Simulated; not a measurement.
EuN: changes ranked by their effect on the pressure

```yaml
crystal:
  lattice:
    - [0.00000, 2.50700, 2.50700]
    - [2.50700, 0.00000, 2.50700]
    - [2.50700, 2.50700, 0.00000]
  atoms:
    - { symbol: Eu, position: [0.00000, 0.00000, 0.00000] }
    - { symbol: N, position: [0.50000, 0.50000, 0.50000] }
```

Atom numbers follow the list: Eu1, N2.

The cell is COD entry 9008631, as deposited and not checked against the literature; nothing was relaxed.

Semilocal functionals without a Hubbard term describe localised f shells poorly; where the shell is localised, the real material differs.

Other magnetic orders may lie lower; this is the state that the run reached.

These are results of DFT, PBE, all-electron LAPW, scalar-relativistic, not measurements.

Settings: a Γ-centred 11×11×11 k mesh, Fermi–Dirac smearing of 0.03 eV, basis error target 0.5 meV/atom, spin-polarised from start moments Eu1 7 μB.

Spin–orbit coupling is off unless a change turns it on.

In this reference run the pressure is 2.2 GPa (positive in compression). Each change below is made alone, on the same k mesh, with fractional coordinates held unless an atom is moved; x, y and z are the Cartesian axes.

(1) Order the changes by the shift of the pressure, most negative first.
A. z strained by -4 % at fixed volume
B. volume scaled by 1.03
C. x and y strained by -3 %, z held
D. atom 2 (N) moved by (0.0462, 0.0462, 0.0462) Å
E. volume scaled by 0.97

Answers

(1) B (-3.5 GPa), D (+0.1 GPa), A (+0.9 GPa), E (+4.1 GPa), C (+9.0 GPa).

Timing: 6 timed runs behind this (inputs of 2 atoms) took 53 s to 3.8 min of wall time each (median 90 s), on one thread of Arm Neoverse V1 or Arm Neoverse V2. Launch command: `dft run input.yaml --threads 1 --pin off --max-ram 3072MiB --backend cpu --events-out ev --progress --plain --runs-dir out`. The hosts were shared with other jobs. The program was a development build.
